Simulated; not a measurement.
**A point defect in HfO2: Li interstitial**

What does a Li interstitial cost in HfO2, and how do its neighbours move? It is set in a cell of 24 host atoms.

Program: an electronic-structure code. Level of theory: DFT PBE, scalar-relativistic, plane waves, PAW. These are calculated values, not measurements.

5 further runs of the same task are left out: 2 that didn't finish, 3 set aside as unsound or not needed.

### Step 1. The structure to begin with

The structure is monoclinic, space group P2_1/c (No. 14). The conventional cell has a = 5.161 Å, b = 5.212 Å, c = 5.352 Å, α = 90.00°, β = 99.67°, γ = 90.00°. Hf (site symmetry 1) has 7 O at 2.05 to 2.27 Å in its first shell of neighbours. Around O (site symmetry 1) lie 4 Hf at 2.16 to 2.27 Å. O (site symmetry 1) has 3 Hf at 2.05 to 2.15 Å in its first shell of neighbours.

Structure file:

```cif
data_structure
_symmetry_space_group_name_H-M 'P2_1/c'
_symmetry_Int_Tables_number 14
_cell_length_a 5.1609
_cell_length_b 5.2122
_cell_length_c 5.3518
_cell_angle_alpha 90.000
_cell_angle_beta 99.666
_cell_angle_gamma 90.000
_cell_volume 141.92
loop_
_atom_site_label
_atom_site_type_symbol
_atom_site_symmetry_multiplicity
_atom_site_Wyckoff_symbol
_atom_site_fract_x
_atom_site_fract_y
_atom_site_fract_z
_atom_site_occupancy
Hf1 Hf 4 e 0.27573 0.45707 0.70837 1
O1 O 4 e 0.44918 0.74278 0.97666 1
O2 O 4 e 0.06713 0.32867 0.34840 1
```

It goes back to an entry of the Materials Project.

This cell was relaxed beforehand with the same method: volume 11.83 Å³/atom, gap on the mesh 4.04 eV.

The perfect supercell (rows 1 0 1; -1 1 0; -1 -1 0 in vectors of this cell) comes from an earlier run at this level (24 atoms, E(σ→0) -134893.4385 eV, gap 4.31 eV on its own mesh).

### Step 2. Making the defect

The extra atom is put at (0.542, 0.188, 0.188) of the supercell, the middle of a void of radius 1.97 Å. A small random displacement (spread 0.06 Å) lets the symmetry of the site break. Its neighbours are 1 Hf at 1.97 Å, 1 O at 2.00 Å, 1 O at 2.01 Å, 1 O at 2.02 Å, 1 O at 2.23 Å.

### Step 3. Relaxation at the host's cell

input.yaml reads:

```yaml
crystal:
  lattice:
    - [4.2677684493, 0.0, 5.2713767281]
    - [-5.1608917111, 5.2122247887, 0.0053656089]
    - [-5.1608917111, -5.2122247887, 0.0053656089]
  atoms:
    - { symbol: Hf, position: [0.7083664605, 0.9448497848, 0.487783641] }
    - { symbol: Hf, position: [0.7083664605, 0.4448497848, 0.987783641] }
    - { symbol: Hf, position: [0.7916335395, 0.012216359, 0.0551502152] }
    - { symbol: Hf, position: [0.7916335395, 0.512216359, 0.5551502152] }
    - { symbol: Hf, position: [0.2916335395, 0.5551502152, 0.012216359] }
    - { symbol: Hf, position: [0.2916335395, 0.0551502152, 0.512216359] }
    - { symbol: Hf, position: [0.2083664605, 0.487783641, 0.4448497848] }
    - { symbol: Hf, position: [0.2230181965, 0.9937542906, 0.9540664888], spin: 0.167 }
    - { symbol: O, position: [0.9766585741, 0.1351317723, 0.392347162] }
    - { symbol: O, position: [0.9766585741, 0.6351317723, 0.892347162] }
    - { symbol: O, position: [0.5233414259, 0.607652838, 0.3648682277] }
    - { symbol: O, position: [0.5233414259, 0.107652838, 0.8648682277] }
    - { symbol: O, position: [0.0233414259, 0.3648682277, 0.107652838] }
    - { symbol: O, position: [0.0233414259, 0.8648682277, 0.607652838] }
    - { symbol: O, position: [0.4955487698, 0.8921754185, 0.1338232607], spin: 0.167 }
    - { symbol: O, position: [0.4766585741, 0.392347162, 0.6351317723] }
    - { symbol: O, position: [0.3484001833, 0.8049685464, 0.4763016396] }
    - { symbol: O, position: [0.3297927875, 0.3087305847, 0.9688563506], spin: 0.167 }
    - { symbol: O, position: [0.1515998167, 0.5236983604, 0.6950314536] }
    - { symbol: O, position: [0.1515998167, 0.0236983604, 0.1950314536] }
    - { symbol: O, position: [0.6515998167, 0.6950314536, 0.0236983604] }
    - { symbol: O, position: [0.6619592352, 0.2016315542, 0.5233294585], spin: 0.167 }
    - { symbol: O, position: [0.8484001833, 0.9763016396, 0.8049685464] }
    - { symbol: O, position: [0.8599524034, 0.4625601664, 0.3252097587], spin: 0.167 }
    - { symbol: Li, position: [0.5364551437, 0.1955556615, 0.1793529095], spin: 0.167 }
  host:
    lattice:
      - [5.1608917111, 0.0, -0.0053656089]
      - [0.0, 5.2122247887, 0.0]
      - [-0.8931232618, 0.0, 5.276742337]
    atoms:
      - { symbol: Hf, position: [0.2757330348, 0.4570661439, 0.7083664605] }
      - { symbol: Hf, position: [0.7242669652, 0.9570661439, 0.7916335395] }
      - { symbol: Hf, position: [0.7242669652, 0.5429338561, 0.2916335395] }
      - { symbol: Hf, position: [0.2757330348, 0.0429338561, 0.2083664605] }
      - { symbol: O, position: [0.4491796398, 0.7427846103, 0.9766585741] }
      - { symbol: O, position: [0.5508203602, 0.2427846103, 0.5233414259] }
      - { symbol: O, position: [0.5508203602, 0.2572153897, 0.0233414259] }
      - { symbol: O, position: [0.4491796398, 0.7572153897, 0.4766585741] }
      - { symbol: O, position: [0.0671299973, 0.3286669069, 0.3484001833] }
      - { symbol: O, position: [0.9328700027, 0.8286669069, 0.1515998167] }
      - { symbol: O, position: [0.9328700027, 0.6713330931, 0.6515998167] }
      - { symbol: O, position: [0.0671299973, 0.1713330931, 0.8484001833] }
basis:
  ecutwfc: 420
  xc_grid: 2
kpoints:
  mp_grid: { grid: [2, 2, 2], shift: [0.5, 0.5, 0.5] }
hamiltonian:
  xc: pbe
scf:
  occupations: { method: gaussian, width: 0.01 }
output:
  forces: true
  stress: false
  eigenvalues: true
  populations: true
  charged_corrections: { defect_position: [0.54166667, 0.1875, 0.1875] }
  write_density: true
  write_potential: true
  elf: true
  volumetric_format: npy
magnetization:
  spin_polarized: true
relax:
  adjacent_minimum: "off"
  f_tol: 0.025
  max_steps: 45
```

Run with:

```sh
dft run input.yaml --threads 4 --pin off --max-ram 10240MiB --backend cpu --events-out ev --progress --plain --runs-dir out
```

Log (excerpt; [...] marks lines left out):

```text
Warning: RAYON_NUM_THREADS=4 ignored (pool sized by the plan → 4); use --threads N
[...]
Pseudopotentials: kind: paw
Pseudopotential: Hf, paw, valence charge 26, recommended cutoff 420 eV (normal), Hf.paw
Pseudopotential: O, paw, valence charge 6, recommended cutoff 420 eV (normal), O.paw
Pseudopotential: Li, paw, valence charge 3, recommended cutoff 420 eV (normal), Li.paw
Functional definition: PBE
[...]
Crystal: 25 atoms, lattice volume = 283.836 Å³
Basis set: ecut = 420 eV, 5549 PW (Γ), exchange–correlation on 96×100×100 points (8 copies of the dense FFT grid, shifted against one another)
Bands: 185, of which v1, the nominal top of the filled ones, is band 154 counted from 1 (153 counted from 0)
Symmetry: 1 space group operations
Space group: P1 (ITA 1), of the structure as read, at distance tolerance 6.6e-5 Å
Magnetic group: BNS 1.1 (UNI 1), of the structure as read, at distance tolerance 6.6e-5 Å
k-points: 4 of 8 (time reversal used)
[...]
Starting moments: Σ|m| = 1.002 μB on 6 of 25 sites
[...]
SCF iter   1: F=—  HF=-135093.880788 eV  |F-HF|=—  |Δ(HF+E_count)|=         —  Δρ=5.15e-2 (↑5.15e-2 ↓4.79e-2)  dr2=2.91e1  dr2_m=6.67e-2  M=0.499 μB ∫|m|=0.540 μB  β_m=0.30  ethr=3.10e-3  ⟨swp⟩=6.0  Hψ=4465  notcnv=0  defer=152
[...]
spin=Collinear: Resta preconditioning applied to the charge; magnetization (m = ρ↑ − ρ↓) channel mixes plain (no charge-response kernel on spin).
[...]
relax step   1: F+E_penalty+E_count = -135093.39675272 eV  Δ(F+E_penalty+E_count) = +0.000e0 eV  max|allowed force component| = 8.200e0 eV/Å  Δτ_max = 0.0000 Å  (14 SCF iters, dr2 threshold 1.56e-5 eV, accepted)
[...]
Starting moments: Σ|m| = 1.002 μB on 6 of 25 sites; this step starts from the density that it was given
[...]
spin=Collinear: Resta preconditioning applied to the charge; magnetization (m = ρ↑ − ρ↓) channel mixes plain (no charge-response kernel on spin).
[...]
SCF iter   5: F=—  HF=-135095.676935 eV  |F-HF|=—  |Δ(HF+E_count)|=   5.88e-4  Δρ=2.25e-4 (↑2.25e-4 ↓2.13e-4)  dr2=5.99e-4  dr2_m=6.61e-6  M=0.500 μB ∫|m|=0.531 μB  β_m=0.66  ethr=1.82e-6  ⟨swp⟩=2.0  Hψ=2748  notcnv=0  defer=208
```

### Step 4. The output, continued: Li interstitial, charge +0, atoms relaxed at the host's cell

The log, continued (excerpt; [...] marks lines left out):

```text
SCF iter   6: F=—  HF=-135095.676828 eV  |F-HF|=—  |Δ(HF+E_count)|=   1.08e-4  Δρ=1.19e-4 (↑1.19e-4 ↓1.17e-4)  dr2=1.11e-4  dr2_m=3.68e-6  M=0.500 μB ∫|m|=0.530 μB  β_m=0.70  ethr=1.95e-7  ⟨swp⟩=2.0  Hψ=2708  notcnv=0  defer=208
[...]
relax step   2: F+E_penalty+E_count = -135095.67693254 eV  Δ(F+E_penalty+E_count) = -2.280e0 eV  max|allowed force component| = 3.229e0 eV/Å  Δτ_max = 0.1695 Å  (9 SCF iters, dr2 threshold 1.00e-4 eV, accepted)
[...]
relax step   7: F+E_penalty+E_count = -135096.71688117 eV  Δ(F+E_penalty+E_count) = -4.026e-4 eV  max|allowed force component| = 2.613e-2 eV/Å  Δτ_max = 0.0403 Å  (8 SCF iters, accepted)
[...]
relax step   8: F+E_penalty+E_count = -135096.71702590 eV  Δ(F+E_penalty+E_count) = -1.447e-4 eV  max|allowed force component| = 5.394e-3 eV/Å  Δτ_max = 0.0026 Å  (5 SCF iters, accepted)
SCF converged after 5 iterations
Magnetization: 0.4974 μB (153.7487 up, 153.2513 down)
Absolute magnetization: 0.5337 μB (∫|ρ↑−ρ↓|, with the PAW one-centre terms)
Spin contamination: 0.0013 ħ² per cell (⟨S²⟩ above its minimum at these occupations)
[...]
Free energy (F): -135096.717026 eV
[...]
E sigma→0 (E₀):  -135096.716999 eV
Entropy (-TS):   -0.000054 eV (-0.002 meV/atom)
Fermi energy:    18.011917 eV
[...]
--- Forces (eV/Å), atoms counted from 1 ---
  atom   1  Hf    -0.00144859    -0.00116127    -0.00080299
  atom   2  Hf    -0.00074575     0.00290298     0.00166454
  atom   3  Hf     0.00302178    -0.00114196    -0.00323652
  atom   4  Hf     0.00091497     0.00016740    -0.00200391
  atom   5  Hf     0.00096061     0.00253896     0.00022123
  atom   6  Hf     0.00130739    -0.00069172     0.00059347
  atom   7  Hf    -0.00375621     0.00044407     0.00161077
  atom   8  Hf     0.00097909    -0.00366008     0.00250661
[...]
--- Band table (eV; the first three rows and the last of 8) ---
[...]
```

### Step 5. The log goes on: Li interstitial, charge +0, atoms relaxed at the host's cell

The log, continued (excerpt; [...] marks lines left out):

```text
[...]
--- Relaxed structure (8 steps of the walk, 8 accepted, 0 SCFs on fresh bases) ---
  F+E_penalty+E_count = -135096.71702590 eV   max|allowed force component| = 5.394e-3 eV/Å
  atoms:
    - { symbol: Hf, position: [0.7027427780157688, 0.9388664313689312, 0.47866962319824646] }
    - { symbol: Hf, position: [0.7108844191791643, 0.44280551563206694, 0.9845348682623344] }
    - { symbol: Hf, position: [0.798774463697296, 0.015321046940325267, 0.05303928476496095] }
    - { symbol: Hf, position: [0.8066927930625704, 0.5251446867571262, 0.5745349990711683] }
    - { symbol: Hf, position: [0.3019670144287645, 0.5555788915820349, 0.018135630338301206] }
    - { symbol: Hf, position: [0.29193618363960094, 0.056724608238857985, 0.508941217943625] }
    - { symbol: Hf, position: [0.2076588976194193, 0.4860915847650791, 0.4445981922561958] }
[...]
--- Löwdin populations: 25 sites ---
  site symbol       q [e]    m [muB]
     0     Hf     24.6147     0.0312
     1     Hf     24.6240     0.0587
     2     Hf     24.5846     0.0273
     3     Hf     24.7184     0.1160
     4     Hf     24.5776     0.0212
     5     Hf     24.6369     0.0679
     6     Hf     24.5806     0.0229
     7     Hf     24.7522     0.1158
     8      O      6.6912     0.0013
     9      O      6.6493     0.0023
    10      O      6.6843     0.0048
    11      O      6.6865     0.0028
    12      O      6.6889     0.0006
    13      O      6.6419     0.0027
    14      O      6.7198     0.0042
    15      O      6.6822     0.0031
    16      O      6.6470    -0.0012
    17      O      6.6809     0.0013
    18      O      6.6450     0.0002
    19      O      6.6997    -0.0014
    20      O      6.6509    -0.0006
    21      O      6.7137     0.0010
    22      O      6.6296     0.0005
    23      O      6.7200    -0.0009
    24     Li      2.2701     0.0009
  spilling = 0.002639 (of n_electrons = 307.000000)
```

Run time: 5.6 min. Hardware: 4 threads of Intel Xeon at 2.50GHz (Skylake/Cascade Lake), shared host; peak memory 1.5 GiB.

The steps of the relaxation:

```
step  energy from step 1 (eV/cell)  largest force component (eV/Å)
   1                        0.0000                          8.1997
   2                       -2.2802                          3.2285
   3                       -3.1300                          0.7302
   4                       -3.2948                          0.3666
   5                       -3.3161                          0.0890
   6                       -3.3197                          0.0366
   7                       -3.3201                          0.0261
   8                       -3.3203                          0.0054
```

Step 1 is the start.

Largest move: Li25, 0.54 Å.

The cell's moment is 0.50 μB; within the atoms' spheres the largest parts sit on no single atom.

For the maps the cell is shifted so that the defect's site lies at its middle.

Density in a lattice plane of the grid's cell (edges 7.33 and 7.33 Å, at 0.490 of the third edge), which holds O and Li.

Ten even steps from ' ' (0.02 e/Å³) to '@' (6.95 e/Å³):
```
                              ..--++==..        
                              ::**@@**::        
                              ..==++==..        
                                ......          
                    ....                        
        ..          ....                  ......
..      ..                              ::**##--
..                                    ..==@@@@++
                        ::..            ::++++::
          ....        ==@@++              ....  
      ..::====..      ::**--                    
      ..++@@##--                                
      ..==**++::                                
        ......                                  
                                            ....
                  ....                      ....
                ::++++--..                      
              ..==@@@@++..                      
                --****--..                      
                  ....          ......          
```
Columns run along the first of these edges and rows up along the second, over one cell in 24 and 20 even steps from the bottom left corner. Atoms in the plane (fractional): O at (0.90, 0.61), O at (0.40, 0.10), Li at (0.51, 0.49).

ELF in the same plane.

Ten even steps from ' ' (0.01) to '@' (0.97):
```
              ..::----::    ==##%%##%%%%**::    
      ......              ..++%%##==##%%##--    
  ..::--==--::      ....    --######%%%%++..    
  ..--==++==::....::----::....==######==..      
......------..  ::++##**++--....::--..  ..--==--
==..  ..::..    --**######==::        ::**##%%##
##::  ..::..    ::**####**==::      --##%%##**%%
%%--  ......    ..----::..        ..==##%%++--##
##::    ........      ..----        --##%%####%%
==....--**####++--    %%@@@@::      ..--**####**
    --##%%%%%%%%**::  **@@**            ..::::..
    ==####++**%%##--          ..::::..          
    --##%%####%%**::      ..--++++++--      ....
::....==##%%##++::      ..::==++**++--....::----
++--....----::....::--::....::--==--::..::++****
**==..        ::++####**--  ....::..    --**####
++--..      ::**%%####%%**..  ..::..    ::++****
::..      ..==%%%%====####--    ....      ::----
          ..==##%%####%%##::    ..::::..        
            ..++##%%%%##==....==##%%##**--      
```
Columns run along the first of these edges and rows up along the second, over one cell in 24 and 20 even steps from the bottom left corner. Atoms in the plane (fractional): O at (0.90, 0.61), O at (0.40, 0.10), Li at (0.51, 0.49).

Both are smooth fields of the valence electrons: close to the nuclei they are not physical.

Spin density (up less down) in a lattice plane of the grid's cell (edges 7.33 and 7.33 Å, at 0.490 of the third edge), which holds O and Li.

Ten even steps from '0' (0.00 e/Å³) to '9' (0.01 e/Å³):
```
100000012221110059410001
111000112233211154000111
111100111233321123211111
111111111112211111111111
111111000000011111100000
000111001110012332101110
112321111111013443113863
123421122211013432102795
112210111110123322102793
011111111111122221111221
110024410111101111111100
111124820122210111111011
110125721123210111111011
000001111122211011110011
001000000111211001110000
011111111011112221111000
111111112332113553211100
011111112464113444321100
001111001573111223321100
000000011321011023321000
```
Columns run along the first of these edges and rows up along the second, over one cell in 24 and 20 even steps from the bottom left corner. Atoms in the plane (fractional): O at (0.90, 0.61), O at (0.40, 0.10), Li at (0.51, 0.49).

Maxima of ELF outside the ion cores: 0.84 in the shell around O, 0.6 Å from O; 0.83 on the O–Hf line, 0.7 Å from O.

### Step 6. Formation energy and levels

| charge | E(defect cell) - E(host) (eV) | formation energy (eV) | moment over the host's (μB) | largest move (Å) | neighbours |
| --- | --- | --- | --- | --- | --- |
| 0 | -203.278 | 1.41 | 0.50 | 0.54 | 1 O at 1.82 Å, 1 O at 1.89 Å, 1 O at 2.05 Å, 1 O at 2.09 Å, 1 O at 2.22 Å |

Atoms are taken from and returned to the elements' standard states: Li -204.686 eV an atom at this level.

### Step 7. Outcome

| quantity | value |
| --- | --- |
| formation energy, neutral | 1.41 eV |
| moment, neutral | 0.50 μB |
| nearest atoms after relaxation, one image of each, neutral | 1 O at 1.82 Å, 1 O at 1.89 Å, 1 O at 2.05 Å, 1 O at 2.09 Å, 1 O at 2.22 Å |

Forming the neutral defect takes 1.41 eV with the elements as reservoirs. The neutral defect changes the cell's moment by 0.50 μB (a fraction, from partly filled bands of the small cell). With 24 host sites the defect feels its images, so energies are good to tenths of an eV at best. Other minima may exist. Where the defect's electrons or holes spill into a band, band filling in so small a cell adds more. Spin-orbit coupling is left out for Hf.
